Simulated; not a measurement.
# SrCd, space group Pm-3m: a relaxation of cell and ions

Computed with the Python package of the program (0.2.0).

Input file `POSCAR`:
```text
SrCd
1.0
   4.00300000    0.00000000    0.00000000
   0.00000000    4.00300000    0.00000000
   0.00000000    0.00000000    4.00300000
Sr Cd
1 1
Direct
   0.50000000    0.50000000    0.50000000
   0.00000000    0.00000000    0.00000000
```

The cells in order, each with its output:

In [1]:
```python
import dft as az
from ase import Atoms
from ase.data import atomic_numbers
from ase.io import write
from ase.io import read
import matplotlib.pyplot as plt
import numpy as np
import spglib
```

In [2]:
```python
K_DENSITY = 3.4
SMEARING = "fermi_dirac"
SMEARING_WIDTH = 0.1
FORCE_TOL = 0.05
```

In [3]:
```python
def edges_and_angles(cell):
    cell = np.asarray(cell)
    a, b, c = np.linalg.norm(cell, axis=1)
    cosines = cell[1] @ cell[2] / (b * c), cell[0] @ cell[2] / (a * c), cell[0] @ cell[1] / (a * b)
    return (a, b, c, *np.degrees(np.arccos(cosines)))

atoms = read("POSCAR", format="vasp")
cell = az.Crystal.from_ase(atoms)
```

In [4]:
```python
cell.resolved().sites[-1]
```
Out [4]:
```text
Site(symbol='Cd', position=(0.0, 0.0, 0.0), moment=None, axis=None, held=None, saved=None)
```

In [5]:
```python
# only the volume may change
setup = (
    cell.calculation()
    .pseudopotentials("paw")
    .kpoints(density=K_DENSITY)
    .occupations(SMEARING, width=SMEARING_WIDTH)
    .relax(force_tolerance=FORCE_TOL, fix_cell=["shape"])
    .density_of_states(method="smearing", broadening_width=0.3, nscf_kmesh_spacing=0.2)
    .band_table()
)
steps = []
```

In [6]:
```python
def collect(event):
    if event["event"] == "relax_step":
        steps.append(event["data"])
```

In [7]:
```python
out = setup.session().plan().execute(on_event=collect)
rep = out.report
```
```text
DeckWarning: basis.ecutwfc = 420 eV, auto-derived from the records' recommended cutoffs: set by Sr (normal level)
```

In [8]:
```python
type(out).__name__, type(rep).__name__
```
Out [8]:
```text
('RunOutcome', 'dict')
```

In [9]:
```python
rep["kweights"]
```
Out [9]:
```text
[0.004629629629629629, 0.027777777777777776, 0.027777777777777776, 0.013888888888888888,
 0.05555555555555555, 0.1111111111111111, 0.05555555555555555, 0.05555555555555555,
 0.05555555555555555, 0.013888888888888888, 0.037037037037037035, 0.1111111111111111,
 0.05555555555555555, 0.1111111111111111, 0.1111111111111111, 0.027777777777777776,
 0.037037037037037035, 0.05555555555555555, 0.027777777777777776, 0.004629629629629629]
```

In [10]:
```python
print("step   energy (eV)     max force (eV/A)   P (GPa)  SCF")
for s in steps:
    print(f"{s['step']:4d} {s['lagrangian_ev']:15.5f} {s['allowed_force_max_ev_ang']:12.4f} {s['pressure_gpa']:10.3f} {s['n_scf']:5d}")
```
```text
step   energy (eV)     max force (eV/A)   P (GPa)  SCF
   1    -11799.36140       0.0000      1.405     6
   2    -11799.37396       0.0000      0.455     6
   3    -11799.37553       0.0000      0.037     6
   4    -11799.37601       0.0000      0.034     6
```

In [11]:
```python
first, last = steps[0], steps[-1]
symbols = [site.symbol for site in out.lattice.sites]
print(f"energy gained {first['lagrangian_ev'] - last['lagrangian_ev']:.4f} eV in {len(steps) - 1} steps")
for label, vectors in (("before", first["cell_ang"]), ("after", out.lattice.cell_ang)):
    print(label, "a b c (A) {:.4f} {:.4f} {:.4f}  angles {:.2f} {:.2f} {:.2f}".format(*edges_and_angles(vectors)), f" V = {abs(np.linalg.det(vectors)):.3f} A^3")
print("final stress (GPa):", np.round(np.diag(rep["stress_gpa"]), 3) + 0.0)
```
```text
energy gained 0.0146 eV in 3 steps
before a b c (A) 4.0030 4.0030 4.0030  angles 90.00 90.00 90.00  V = 64.144 A^3
after a b c (A) 4.0724 4.0724 4.0724  angles 90.00 90.00 90.00  V = 67.541 A^3
final stress (GPa): [0.034 0.034 0.034]
```

In [12]:
```python
moved = np.linalg.norm(np.array(last["positions_ang"]) - np.array(first["positions_ang"]), axis=1)
print("displacement by atom (A):", " ".join(f"{s}:{d:.3f}" for s, d in zip(symbols, moved)))

fractions = [site.position_frac for site in out.lattice.sites]
numbers = [atomic_numbers[s] for s in symbols]
for tolerance in (1e-3, 1e-2, 1e-1):
    print(f"space group at {tolerance} A:", spglib.get_spacegroup((out.lattice.cell_ang, fractions, numbers), symprec=tolerance))

relaxed = Atoms(symbols, positions=[site.position_ang for site in out.lattice.sites], cell=out.lattice.cell_ang, pbc=True)
write("relaxed.extxyz", relaxed, format="extxyz")
```
```text
displacement by atom (A): Sr:0.060 Cd:0.000
space group at 0.001 A: Pm-3m (221)
space group at 0.01 A: Pm-3m (221)
space group at 0.1 A: Pm-3m (221)
```

In [13]:
```python
for key in ("converged", "n_iterations", "n_electrons", "n_kpoints", "n_pw", "n_symmetry_ops", "free_energy_ev", "fermi_energy_ev"):
    print(f"{key:18s} {rep[key]}")
```
```text
converged          True
n_iterations       6
n_electrons        30.0
n_kpoints          20
n_pw               1357
n_symmetry_ops     48
free_energy_ev     -11799.376007252617
fermi_energy_ev    8.641042012026318
```

In [14]:
```python
dos = out.density_of_states()
energy = np.asarray(dos.energies_ev) - dos.fermi_ev
top = min(levels[-1] for levels in rep["eigenvalues_ev"]) - dos.fermi_ev  # the computed bands end here
fig, ax = plt.subplots(figsize=(5, 3.2))
for spin, channel in enumerate(dos.channels):
    ax.plot(energy, (-1) ** spin * np.asarray(channel.g_bin_mean_per_ev), lw=1)
ax.axvline(0, color="k", ls=":")
ax.set(xlim=(-8, min(6, top)), xlabel="E - E_F (eV)", ylabel="states/eV", title="SrCd")
fig.tight_layout()
fig.savefig("dos.png", dpi=100)
print("states below E_F:", round(float(np.interp(0.0, energy, dos.spin_summed_integrated)), 3))
```
```text
states below E_F: 29.997
```

File `relaxed.extxyz` afterwards:
```text
2
Lattice="4.072448971735466 -8.724835740316376e-129 4.324515552637888e-97 -8.724835740316376e-129 4.072448971735466 0.0 4.324515552637888e-97 0.0 4.072448971735466" Properties=species:S:1:pos:R:3 pbc="T T T"
Sr       2.03622449       2.03622449       2.03622449
Cd      -0.00000000       0.00000000      -0.00000000
```

Caveats:
- Total energies depend on the potentials; only differences at equal settings carry meaning. A total without «per atom» is that of the cell as typed.
- Forces vanish by symmetry, so the ions can't move, and the end may be a saddle.
- The count of states below the Fermi level is interpolated on the energy grid.
- The mesh is modest for a metal, so energies can be off by several to tens of meV an atom and pressures by half a GPa or more; differences at equal mesh fare better.
- Only differences from the Fermi energy are physical; the zero of the scale is a convention.
- Energies along a relaxation are free energies. Rows at an unchanged volume are solved on a plane-wave basis chosen afresh for that cell, so the energy jumps there and such rows are no steps of the walk.
- No functional is typed, so the default, PBE, holds.
- The structure is a deposited one; some such entries were measured under pressure or heat, so a shift against it needn't be the functional's error alone.
- Warnings are shown shortened and without file and line.
- The computed bands are complete only to about 3.3 eV above the Fermi level; beyond that the density of states is undercounted.
- Hardware and time: 4.9 s on 1 thread of Intel(R) Xeon(R) 6975P-C (Granite Rapids) (shared host), peak memory 0.5 GiB.

(Lines on the test bed's own set-up are left out of the output.)
